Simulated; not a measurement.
## TiHg: do energies and stresses tell the same story?

Theory: DFT r2SCAN, scalar-relativistic, plane waves, PAW.

Cutoff 500 eV; k points 14×14×10 on the computed 2-atom cell (Γ-centred); Gaussian smearing, width 0.10 eV; no spin polarisation.

Relaxed cell: P4/mmm, a = 2.985 Å, b = 2.985 Å, c = 4.109 Å, α = 90.00°, β = 90.00°, γ = 90.00°, 2 atoms in the primitive cell. Whether it is the stable form of this composition wasn't checked.

Energies at zero smearing and pressures from the stress tensor, at volumes with shape and atoms relaxed:
```csv
V (Å³/atom),E − E(first) (meV/atom),P (GPa)
17.205,0.00,8.58
17.754,-21.06,3.91
18.303,-27.43,-0.01
18.852,-21.49,-3.30
19.401,-5.17,-6.05
```

Task: Check P = −dE/dV between neighbouring volumes, and get the bulk modulus from the pressures alone.

Result: With 1 eV/Å³ = 160.2 GPa:
| middle V (Å³/atom) | −ΔE/ΔV (GPa) | mean P (GPa) |
| --- | --- | --- |
| 17.480 | 6.146 | 6.243 |
| 18.029 | 1.858 | 1.952 |
| 18.578 | -1.734 | -1.653 |
| 19.127 | -4.760 | -4.677 |

The two differ by 0.10 GPa at most. The mean of two end pressures misses the average over a step by about ΔV² P″/12, up to 0.07 GPa here; with that taken off 0.04 GPa remains. The stress is the derivative of the free energy, not of the energy at zero smearing, and with free energies 0.00 GPa remains. Around V = 18.303 Å³/atom, the two neighbours give B = −V ΔP/ΔV = 18.303 × 7.21 / 1.098 = 120.2 GPa, against B0 = 119.8 GPa from the Birch–Murnaghan fit of the energies.

Spin–orbit coupling is left out, which can shift energies with elements as heavy as these.

Wall times with 2 atoms in the input, where recorded: r2SCAN fixed-volume relaxation (4 runs), 41 to 60 s each; r2SCAN single point, 62 s; r2SCAN cell relaxation, 1.7 min. They ran on one thread of Arm Neoverse V1. Launch command: `dft run input.yaml --threads 1 --pin off --max-ram 2560MiB --backend cpu --events-out ev --progress --plain --runs-dir out`. The times give a sense of scale, and aren't a controlled comparison. The hosts were shared with other jobs. The program was a development build.
